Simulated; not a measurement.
A 10-atom cell of Si₂N₂O (Cmc2_1) from a materials database, relaxed with r2SCAN: space group Cmc2_1 (No. 36), orthorhombic; a = 8.887 Å, b = 5.500 Å, c = 4.856 Å in the conventional setting, 11.87 Å³ an atom. Si has 1 O at 1.62 Å and 3 N at 1.72–1.73 Å; N has 3 Si at 1.72–1.73 Å; O has 2 Si at 1.62 Å. The primitive cell holds 10 atoms in 118.67 Å³. Spin-unpolarised throughout; all numbers are computed.

Computed values: HSE06 (4×4×4) gives a least gap of 6.61 eV, direct. PBEsol's static dielectric constant, on its own cell and averaged over directions, is 6.3.

(1) What is the density?

(2) At what wavelength does absorption set in by HSE06, excitons left aside?

(3) As a gate dielectric 5 nm thick, what equivalent oxide thickness and capacitance would it have, with 3.9 for amorphous SiO₂?

## Answers

(1) The cell holds 4 Si, 4 N, 2 O: M = 4×28.085 + 4×14.007 + 2×15.999 = 200.37 u in V = 118.67 Å³. ρ = 1.66054 × M/V = 1.66054 × 200.37/118.67 = 2.804 g/cm³, for the static r2SCAN lattice.

(2) λ = 1239.84 eV nm/E: 188 nm for the least gap. That lies in the ultraviolet, so by this gap the crystal is transparent to visible light.

(3) EOT = t × 3.9/κ = 5 × 3.9/6.3 = 3.10 nm; C/A = ε₀κ/t = 8.854 × 6.3/5 = 11.2 fF/µm². This takes the ideal crystal's mean κ, without interface layers; the tensor is anisotropic (5.7, 6.4, 6.8), so an oriented film differs.

The meshes of the hybrids are coarse, so their gaps aren't converged to the digits shown.

Wall times: PBE band structure (10 atoms), 3.3 s; PBEsol relaxation (10 atoms), 11 s; PBE relaxation (10 atoms), 13 s; r2SCAN relaxation (10 atoms), 14 s; PBEsol phonon run, 23 s; HSE06 single point (10 atoms), 40 s. They ran on 4 threads of AMD EPYC 9B45 (Zen 5). The times give a sense of scale, and aren't a controlled comparison. The hosts were shared, and the program was a development build.
